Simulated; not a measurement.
Crystal: ZrO2.

```
Zr O
1.0
     5.26000    0.00000    0.00000
     0.00000    5.06800    0.00000
     0.00000    0.00000    5.07700
Zr O
4 8
Direct
  0.53000 0.73300 0.25000
  0.47000 0.26700 0.75000
  0.03000 0.26700 0.25000
  0.97000 0.73300 0.75000
  0.72900 0.46300 0.50000
  0.27100 0.53700 0.00000
  0.22900 0.53700 0.50000
  0.77100 0.46300 0.00000
  0.86100 0.93200 0.39400
  0.13900 0.06800 0.89400
  0.36100 0.06800 0.39400
  0.63900 0.93200 0.89400
```

Measurements of this composition are mostly on another form, of space group No. 14.

```yaml
Program: an electronic-structure code
Task: relaxation of cell and atoms
Functional: RPBE
Dispersion: D4
Potentials_or_basis: built-in PAW
Cutoff: "420 eV (not typed: the program's choice for these potentials)"
k_mesh: 5 × 5 × 5
Occupations: fermi-dirac, width 0.05 eV
Spin: no spin polarisation
```

At the start: volume 11.28 Å³/atom.

Problem. How do energy, volume and symmetry change on relaxing?

Solution. It ends after 9 steps and the volume is 11.37 Å³/atom (+0.8 %); space group Pca2_1 (No. 29, to 0.05 Å).

Step by step:
| step | energy change (eV) | largest force (eV/Å) | volume (Å³) |
| --- | --- | --- | --- |
| 1 | 0.0000 | 0.2816 | 135.34 |
| 2 | -0.0188 | 0.1335 | 136.85 |
| 3 | -0.0230 | 0.0908 | 136.79 |
| 4 | -0.0254 | 0.1256 | 136.47 |
| 5 | -0.0280 | 0.0216 | 136.35 |
| 6 | -0.0278 | 0.0041 | 136.43 |
| 7 | -0.0322 | 0.0042 | 136.43 |
| 8 | -0.0320 | 0.0004 | 136.47 |
| 9 | -0.0322 | 0.0004 | 136.47 |

Final structure:
```xyz
12
Lattice="5.2886 0.0000 0.0000 0.0000 5.0672 0.0000 0.0000 0.0000 5.0924" Properties=species:S:1:pos:R:3 pbc="T T T"
Zr    2.8064    3.7162    1.2893
Zr    2.4822    1.3510    3.8355
Zr    0.1621    1.3510    1.2893
Zr    5.1265    3.7162    3.8355
O     3.8604    2.3400    2.5529
O     1.4282    2.7273    0.0067
O     1.2161    2.7273    2.5529
O     4.0725    2.3400    0.0067
O     4.5939    4.7104    1.9835
O     0.6947    0.3568    4.5297
O     1.9496    0.3568    1.9835
O     3.3390    4.7104    4.5297
```

Caveat: the plane-wave basis is chosen anew once the cell has moved, so the energies of steps on either side of that aren't comparable; the pressure holds a Pulay correction of +0.6 GPa for the finite cutoff; the PAW data sets come from PBE, with cores solved anew for the run's functional, which leaves a small shift of forces and pressure.

The RPBE+D4 cell relaxation behind this (12 atoms in its input) took 73 s of wall time on 4 threads of Intel Xeon Platinum 8259CL (Skylake/Cascade Lake), with a peak memory of 0.65 GiB. The command was `dft run input.yaml --threads 4 --pin off --max-ram 11264MiB --backend cpu --events-out ev --progress --plain --runs-dir out`. The host was shared with other jobs. The program was a development build.
